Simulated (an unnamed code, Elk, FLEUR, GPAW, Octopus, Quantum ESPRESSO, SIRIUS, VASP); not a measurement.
# One calculation of InP, 8 ways

```xyz
2
Lattice="0.0000 2.9305 2.9305 2.9305 0.0000 2.9305 2.9305 2.9305 0.0000" Properties=species:S:1:pos:R:3 pbc="T T T"
In    0.0000    0.0000    0.0000
P     4.3957    4.3957    4.3957
```

Alike in all runs: task single point; functional PBEsol; k mesh 8 × 8 × 8; occupations fermi-dirac, width 0.05 eV; no spin polarisation; no spin-orbit coupling. Pressure is positive in compression and, in plane waves, holds the error of the finite cutoff.

| program and potentials | plane-wave cutoff (eV) | notes | band gap (eV) | pressure (GPa) |
| --- | --- | --- | --- | --- |
| SIRIUS, PseudoDojo 0.4.1 PBEsol standard (scalar relativistic) | 960 | - | 0.61 | 0.71 |
| GPAW, PAW data sets generated for this functional | 600 | - | 0.61 | 0.36 |
| unnamed code, all-electron LAPW, scalar-relativistic | - | - | 0.61 | 0.60 |
| VASP, PBE PAW files In_d, P, 520 eV | 520 | potentials made for PBE | 0.61 | 0.58 |
| Elk, all-electron APW+lo, large basis | - | - | 0.61 | - |
| Octopus, pseudodojo_pbesol (PseudoDojo 0.4, PBEsol) | - | - | 0.61 | - |
| FLEUR, all-electron, FLAPW | - | - | 0.61 | - |
| Quantum ESPRESSO, GBRV 1.5 PBEsol | 762 | - | 0.59 | 0.41 |

The band gap spans 0.59 (Quantum ESPRESSO, GBRV 1.5 PBEsol) to 0.61 eV (unnamed code, all-electron LAPW, scalar-relativistic), with all-electron results at 0.61. The pressure spans 0.36 (GPAW, PAW data sets generated for this functional) to 0.71 GPa (SIRIUS, PseudoDojo 0.4.1 PBEsol standard (scalar relativistic)), with all-electron results at 0.60.

Differences between rows come from potentials, basis sets and numerical settings, since the functional is the same but for its coding. Runs on potential files found faulty are left out.

The gap is nearly independent of how the core electrons are treated: seven rows agree at 0.61 eV, and only the GBRV row departs, at 0.59 eV, perhaps through a slightly different placement of the In 5s-derived state. Agreement between codes is not agreement with experiment, however. The gap is less than half the measured one, as expected of a semilocal functional, whose Kohn-Sham gap lacks the derivative discontinuity. Spin-orbit coupling would not repair this, since splitting the P 3p-dominated valence-band top raises its upper edge and narrows the gap further.

The pressure is positive in every row that reports it, including the all-electron one at 0.60 GPa, which suggests that the cell is slightly smaller than the PBEsol equilibrium. Relaxation would then probably lower the gap a little, because the antibonding s-like conduction-band minimum of InP falls relative to the valence-band top as the bonds lengthen. The spread in pressure has no counterpart in the gap, so agreement on band energies at a fixed geometry does not guarantee equally consistent equilibrium volumes.

Cost of the runs:

- GPAW: started by `gpaw-setup -f PBEsol In P; OMP_NUM_THREADS=1 python run.py`.
- unnamed code: 26 s of wall time on 1 thread of an Intel Xeon at 2.5 GHz (Skylake/Cascade Lake), started by `dft run input.yaml --threads 1 --pin off --max-ram 3072MiB --backend cpu --events-out ev --progress --plain --runs-dir out`.
- VASP: started by `mpirun -np 1 vasp_std > vasp.out`.
- Elk: started by `OMP_NUM_THREADS=4 elk`.
- Octopus: started by `OMP_NUM_THREADS=1 octopus > out.log`.
- FLEUR: started by `inpgen -f crystal.txt -profile fastHighL; fleur_MPI`.

Each time is that of a single run on a shared host, so it is rough. A time includes anything else that the run computed. The unnamed code was a development build. The version of Quantum ESPRESSO was 7.5.
